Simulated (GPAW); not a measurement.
# Al3Pd2 (P-3m1) in GPAW: equation of state with LDA

Aim: the equation of state of Al3Pd2 with LDA.

Program: GPAW 26.7.0. These are calculated values, not measurements. Logs are shortened: lines on timing, memory, paths and dates and some standing lists are left out, and cuts for length are marked. The log counts tension as positive stress, the text compression.

## Step 1: Starting point

Symmetry: P-3m1, No. 164, trigonal system. Conventional cell: a = 4.212 Å, b = 4.212 Å, c = 5.172 Å, α = 90.00°, β = 90.00°, γ = 120.00°. Pd (site symmetry 3m) is surrounded by 8 Al at 2.52 to 2.65 Å. Al (site symmetry 3m) is surrounded by 5 Pd at 2.52 to 2.65 Å and 3 Al at 2.86 Å. Al (site symmetry -3m) is surrounded by 6 Pd at 2.56 Å.

The cell comes from a database or a generator and needn't be the stable form of this composition.

## Step 2: Equation of state, LDA

run.py

```python
from ase import Atoms
from ase.eos import EquationOfState
from ase.io import Trajectory
from ase.units import GPa
from gpaw import GPAW, PW

atoms = Atoms(['Pd', 'Pd', 'Al', 'Al', 'Al'],
              cell=[[4.2121535368, 0.0, 0.0],
                    [-2.1060767684, 3.6478319675, 0.0],
                    [0.0, 0.0, 5.17238445]],
              scaled_positions=[[0.6666666667, 0.3333333333, 0.8431275],
                                [0.3333333333, 0.6666666667, 0.1568725],
                                [0.6666666667, 0.3333333333, 0.35507108],
                                [0.3333333333, 0.6666666667, 0.64492892],
                                [0.0, 0.0, 0.0]],
              pbc=True)

traj = Trajectory('eos.traj', 'w')
volumes, energies = [], []
for x in [0.94, 0.96, 0.98, 1.0, 1.02, 1.04, 1.06]:
    a = atoms.copy()
    a.set_cell(atoms.cell * x**(1 / 3), scale_atoms=True)
    calc = GPAW(mode=PW(600),
                xc='LDA',
                kpts={'size': (6, 6, 4), 'gamma': True},
                occupations={'name': 'fermi-dirac', 'width': 0.05},
                nbands=38,
                convergence={'density': 1e-05, 'energy': 1e-05},
                maxiter=150,
                txt=f'eos-{x:.2f}.txt')
    a.calc = calc
    energies.append(a.get_potential_energy(force_consistent=True))
    volumes.append(a.get_volume())
    p = -a.get_stress()[:3].mean() / GPa
    calc.write(f'eos-{x:.2f}.gpw')
    traj.write(a)
    print(f'{x:.2f} {volumes[-1]:10.4f} A^3 {energies[-1]:14.6f} eV {p:9.3f} GPa', flush=True)

v0, e0, B = EquationOfState(volumes, energies, eos='birchmurnaghan').fit()
print(f'V0 = {v0:.4f} A^3, E0 = {e0:.6f} eV, B0 = {B / GPa:.2f} GPa')
```

Potentials or basis: the program's PAW data sets (release 1.2.1) made for this functional, pw.

The run is started by

```
OMP_NUM_THREADS=1 python run.py
```

The program printed:

```text
__  _  _
 | _ |_)|_||  |
 |__||  | ||/\| - 26.7.0

Input parameters:
  mode=PW(ecut=600.0),
  convergence={'density': 1e-05, 'energy': 1e-05},
  kpts=MonkhorstPack(size=(6, 6, 4), gamma=True),
  maxiter=150,
  nbands=38,
  occupations=Occupations(name='fermi-dirac', width=0.05),
  xc=XC(name='LDA')

Diagonalizing LCAO Hamiltonian
Converting LCAO to pw mode

             Pd
         Al

             Al
         Pd

       Al

Atoms  # Å, Bohr magnetons
|   | symbol |         x |        y |        z |    initial magnetic moments |
|---|--------|-----------|----------|----------|-----------------------------|
| 0 |     Pd |  2.063084 | 1.191122 | 4.271955 | ( 0.0000,  0.0000,  0.0000) |
| 1 |     Pd | -0.000000 | 2.382244 | 0.794841 | ( 0.0000,  0.0000,  0.0000) |
| 2 |     Al |  2.063084 | 1.191122 | 1.799073 | ( 0.0000,  0.0000,  0.0000) |
| 3 |     Al | -0.000000 | 2.382244 | 3.267723 | ( 0.0000,  0.0000,  0.0000) |
| 4 |     Al |  0.000000 | 0.000000 | 0.000000 | ( 0.0000,  0.0000,  0.0000) |

Unit cell  # Å
| periodic |         x |        y |        z |  lengths |     angles |
|----------|-----------|----------|----------|----------|------------|
|      yes |  4.126167 | 0.000000 | 0.000000 | 4.126167 |  90.000000 |
|      yes | -2.063084 | 3.573366 | 0.000000 | 4.126167 |  90.000000 |
|      yes |  0.000000 | 0.000000 | 5.066796 | 5.066796 | 120.000000 |

Number of symmetries: 12
Symmetry operations  # r_c * U_cc + t_c -> r_c
|    | kind |            matrix            |
|----|------|------------------------------|
|  0 |  σ   |  1, 1, 0,  0,-1, 0,  0, 0, 1 |
|  1 |  S6  |  1, 1, 0, -1, 0, 0,  0, 0,-1 |
|  2 |  E   |  1, 0, 0,  0, 1, 0,  0, 0, 1 |
|  3 |  C2  |  1, 0, 0, -1,-1, 0,  0, 0,-1 |
|  4 |  C2  |  0, 1, 0,  1, 0, 0,  0, 0,-1 |
|  5 |  C3  |  0, 1, 0, -1,-1, 0,  0, 0, 1 |
|  6 |  S6  |  0,-1, 0,  1, 1, 0,  0, 0,-1 |
|  7 |  σ   |  0,-1, 0, -1, 0, 0,  0, 0, 1 |
|  8 |  σ   | -1, 0, 0,  1, 1, 0,  0, 0, 1 |
|  9 |  i   | -1, 0, 0,  0,-1, 0,  0, 0,-1 |
| 10 |  C3  | -1,-1, 0,  1, 0, 0,  0, 0, 1 |
| 11 |  C2  | -1,-1, 0,  0, 1, 0,  0, 0,-1 |

BZ-sampling:
  Number of BZ points: 144
  Number of IBZ points: 24

  Monkhorst-Pack size: [6, 6, 4]
  Monkhorst-Pack shift: [0.08333333333333333, 0.08333333333333333, 0.125]

K-points  # in reciprocal-cell coordinates
|     |                                coordinates |     weight |
|-----|--------------------------------------------|------------|
|   0 | (  0.00000000,   0.00000000,   0.00000000) | 0.00694444 |
|   1 | (  0.00000000,   0.00000000,   0.25000000) | 0.01388889 |
|   2 | (  0.00000000,   0.00000000,   0.50000000) | 0.00694444 |
|   3 | (  0.16666667,   0.00000000,  -0.25000000) | 0.04166667 |
|   4 | (  0.16666667,   0.00000000,   0.00000000) | 0.04166667 |
|   5 | (  0.16666667,   0.00000000,   0.25000000) | 0.04166667 |
|   6 | (  0.16666667,   0.00000000,   0.50000000) | 0.04166667 |
|   7 | (  0.33333333,  -0.16666667,   0.00000000) | 0.04166667 |
|   8 | (  0.33333333,  -0.16666667,   0.25000000) | 0.08333333 |
|   9 | (  0.33333333,  -0.16666667,   0.50000000) | 0.04166667 |
| ... |                                            |            |
|  23 | (  0.50000000,   0.50000000,   0.50000000) | 0.02083333 |

Plane wave coefficients: 2520
Cutoff: 600.0 eV

Spin-components: 1 (collinear spins)
Bands:           38
Projectors:      27
Spin-degeneracy: 2
Datatype:        complex128

Parallelization:
  kpt:    1
  domain: 1
  band:   1

Density:
  Valence electrons: 41.0
  Components: 1
  Grid points: [24 24 30]
  Charge: 0.0  # |e|

Potential:
  Grid points: [24 24 30]

species:
  Pd:
    name:    Palladium
    Z:       46.0
    valence: 16
    core:    30
    charge:  0.0  # [|e|]
    compensation charges:
      type: gauss
      rc: 0.38  # [Å]
      lmax: 2
    cutoffs:
      filter: 2.38  # [Å]
      core: 2.28  # [Å]
    projectors
    | kind |    occ | energy [eV] | rcut [Å] |
    |------|--------|-------------|----------|
    |   5s |  0.000 |      -3.604 |    1.228 |
    |   4p |  6.000 |     -51.371 |    1.360 |
    |   5p |  0.000 |      -0.356 |    1.360 |
    |   4d | 10.000 |      -4.308 |    1.228 |
    |    s |        |      23.607 |    1.228 |
    |    d |        |      22.904 |    1.228 |

    Using partial waves for Pd as LCAO basis

  Al:
    name:    Aluminium
    Z:       13.0
    valence: 3
    core:    10
    charge:  0.0  # [|e|]
    compensation charges:
      type: gauss
      rc: 0.34  # [Å]
      lmax: 2
    cutoffs:
      filter: 1.91  # [Å]
      core: 2.36  # [Å]
    projectors
    | kind |    occ | energy [eV] | rcut [Å] |
    |------|--------|-------------|----------|
    |   3s |  2.000 |      -7.830 |    1.085 |
    |   3p |  1.000 |      -2.783 |    1.085 |
    |    s |        |      19.382 |    1.085 |
    |    p |        |      24.428 |    1.085 |
    |    d |        |       0.000 |    1.085 |

    Using partial waves for Al as LCAO basis

Reference energy: -293931.420117  # eV

eigensolver:
  PPCG
  Converge bands: occupied
  niter=2

density mixing:
  MSR1-Mixer
  Pratt-step length: 0.05
  Maximum mixing coefficient: 0.75
  Old densities: 10
  SVD Regularization: 0.005
  Good broyden scale: 1.0
  Trust region scale: 1.0
  Backstep threshold: 4.0
  History deletion threshold: 6.0
  Fourier metric: weight=20.0, sigma=0.015

occupation numbers:
  Fermi-Dirac:
    width: 0.0500  # eV

poisson solver:
  ecut: 4800.0  # eV

xc functional:
  name: None

convergence criteria:
- Maximum integral of absolute [dens]ity change: 1e-05 electrons / valence electron
- Maximum [total energy] change in last 3 cyles: 1e-05 eV / valence electron
- Maximum integral of absolute [eigenst]ate change: 4e-08 eV^2 / valence electron
maximum number of iterations: 150

SCF iterations
|iter     | |      energy | eigst |  dens |
|---------|-|-------------|-------|-------|
|iter:   1| |  -33.839576 | +0.79 |       |
|iter:   2| |  -31.367634 | -1.22 | -0.77 |
|iter:   3| |  -27.229578 | -0.50 | -0.85 |
|iter:   4| |  -27.097659 | -2.27 | -1.58 |
|iter:   5| |  -27.040370 | -2.80 | -1.70 |
|iter:   6| |  -27.038338 | -3.98 | -2.43 |
|iter:   7| |  -27.038214 | -4.87 | -2.90 |
|iter:   8| |  -27.038169c| -5.61 | -3.38 |
|iter:   9| |  -27.038169c| -6.98 | -4.12 |
|iter:  10| |  -27.038169c| -7.68c| -4.44 |
|iter:  11| |  -27.038169c| -7.91c| -5.18c|

Converged in 11 steps
Energy contributions relative to reference atoms: (reference = -293931.420117)

Energy contributions:
  Kinetic:          22.170845
  Coulomb:         -23.947006
  Zero:             -0.178696
  External:          0.000000
  Xc:              -25.079387
  Entropy:          -0.007850
  Spinorbit:         0.000000
  ----------------------------
  Free energy:     -27.042094
  Extrapolated:    -27.038169

dipole moment: (-3.548961, -6.146981, -8.716012)  # |e|*Ang

Fermi level: 8.877
Eigenvalues  # (at kpt = [0.000, 0.000, 0.000])
| band index |      eig [eV] | occ [0-2] |
|------------|---------------|-----------|
|          0 |       -42.616 |     2.000 |
|        ... |               |           |
|         11 |         3.513 |     2.000 |
|         12 |         3.513 |     2.000 |
|         13 |         4.701 |     2.000 |
|         14 |         4.701 |     2.000 |
|         15 |         5.604 |     2.000 |
|         16 |         5.604 |     2.000 |
|         17 |         6.493 |     2.000 |
|         18 |         6.559 |     2.000 |
|         19 |        10.156 |     0.000 |
|         20 |        10.156 |     0.000 |
|         21 |        12.187 |     0.000 |
|         22 |        12.453 |     0.000 |
|         23 |        12.453 |     0.000 |
|         24 |        13.337 |     0.000 |
|         25 |        14.660 |     0.000 |
|         26 |        14.660 |     0.000 |
|        ... |               |           |
|         37 |        25.166 |     0.000 |

No gap
No difference between direct/indirect transitions

Stress tensor  # eV/Ang^3
|         x |         y |         z |
|-----------|-----------|-----------|
| -0.037645 |  0.000000 |  0.000000 |
|  0.000000 | -0.037645 |  0.000000 |
|  0.000000 |  0.000000 | -0.021817 |

# Writing to eos-0.94.gpw (mode='')
```

eos-0.98.txt:

```text
SCF iterations
|iter     | |      energy | eigst |  dens |
|---------|-|-------------|-------|-------|
|iter:   1| |  -33.789961 | +0.79 |       |
|iter:   2| |  -31.258931 | -1.23 | -0.76 |
|iter:   3| |  -27.251134 | -0.53 | -0.84 |
|iter:   4| |  -27.133562 | -2.31 | -1.56 |
|iter:   5| |  -27.076390 | -2.78 | -1.68 |
[... 44 lines left out ...]
|         25 |        13.974 |     0.000 |
|         26 |        13.974 |     0.000 |
|        ... |               |           |
|         37 |        23.932 |     0.000 |

No gap
No difference between direct/indirect transitions

Stress tensor  # eV/Ang^3
|        x |         y |         z |
|----------|-----------|-----------|
| 0.002675 |  0.000000 |  0.000000 |
| 0.000000 |  0.002675 | -0.000000 |
| 0.000000 | -0.000000 |  0.020552 |

# Writing to eos-0.98.gpw (mode='')
```

It took 6.2 min on 1 thread of Arm Neoverse V1, shared host; peak memory 0.42 GiB.

Results:

* Equilibrium volume: 15.43 Å³/atom
* Bulk modulus at fixed shape and positions: 150 GPa
* Pressure derivative of the bulk modulus: 4.7

Energy against volume, from the lowest point:
| volume (Å³/atom) | energy (meV/atom) |
| --- | --- |
| 14.941 | 7.08 |
| 15.259 | 0.29 |
| 15.577 | 0.00 |
| 15.895 | 5.51 |
| 16.213 | 16.20 |
| 16.531 | 31.48 |
| 16.849 | 50.84 |

Caveat: the cell was scaled at fixed shape and fractional positions, which overstates the stiffness of a crystal with free parameters, most of all of layers and chains.
